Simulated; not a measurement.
**Na₂CO₃ — ²³Na NMR of the central transition**

Cell: a computed structure from the Materials Project (it need not be an observed phase).

Space group P6_3/mmc (No. 194); a = 5.2106, c = 6.0727 Å, γ = 120.00°.

| site | Wyckoff | site symmetry | x | y | z |
| --- | --- | --- | --- | --- | --- |
| Na1 | 2c | -6m2 | 0.3333 | 0.6667 | 0.2500 |
| Na3 | 2a | -3m. | 0.0000 | 0.0000 | 0.5000 |
| C | 2d | -6m2 | 0.6667 | 0.3333 | 0.2500 |
| O | 6h | mm2 | 0.8096 | 0.6193 | 0.2500 |

One atom of each set is listed.

All values are calculated (DFT, r2SCAN, plane waves and PAW, scalar-relativistic, 500 eV cutoff, Γ-centred 5×5×4 k-points, Fermi–Dirac smearing 0.02 eV), not measured.

²³Na has I = 3/2 and Q = 104.0 mb (Pyykkö 2018); at 14.1 T its Larmor frequency is ν₀ = 158.9 MHz. Only the quadrupole interaction is simulated: positions count from each site's isotropic chemical shift, and J coupling is left out, as are shift anisotropy and dipolar coupling, which fast spinning averages.

(1) Simulate the second-order pattern (fast magic-angle spinning, Gaussian broadening 0.5 kHz) of site Na1 (6 O at 2.61 Å).

Results:

(1) The calculation gives C_Q = 5.13 MHz and η = 0.00, so ν_Q = 2.56 MHz and the centre of gravity lies at -26.0 ppm (-4.14 kHz).

```tsv
offset (kHz)	height
-10.789	0
-10.535	1
-10.282	3
-10.028	5
-9.775	5
-9.522	5
-9.268	6
-9.015	6
-8.761	6
-8.508	6
-8.255	6
-8.001	6
-7.748	6
-7.494	6
-7.241	7
-6.987	9
-6.734	26
-6.481	65
-6.227	77
-5.974	61
-5.720	50
-5.467	44
-5.214	42
-4.960	40
-4.707	39
-4.453	38
-4.200	38
-3.947	38
-3.693	39
-3.440	40
-3.186	41
-2.933	44
-2.679	47
-2.426	52
-2.173	61
-1.919	80
-1.666	100
-1.412	71
-1.159	19
-0.906	2
```

An axis of threefold or higher order runs through Na1, so V_zz lies along it and η is zero.

The largest force is 0.3 eV/Å, so the atoms aren't at the calculated equilibrium and relaxing them would move these values.

The run took 10 s of wall time (10 s of CPU time) and 0.78 GiB at its peak, on 1 thread of Intel Xeon 6975P-C (Granite Rapids) (x86_64; 16 cores open to the job, memory cap 2.5 GiB, no GPU), a shared host with a load of 0.5 a core.
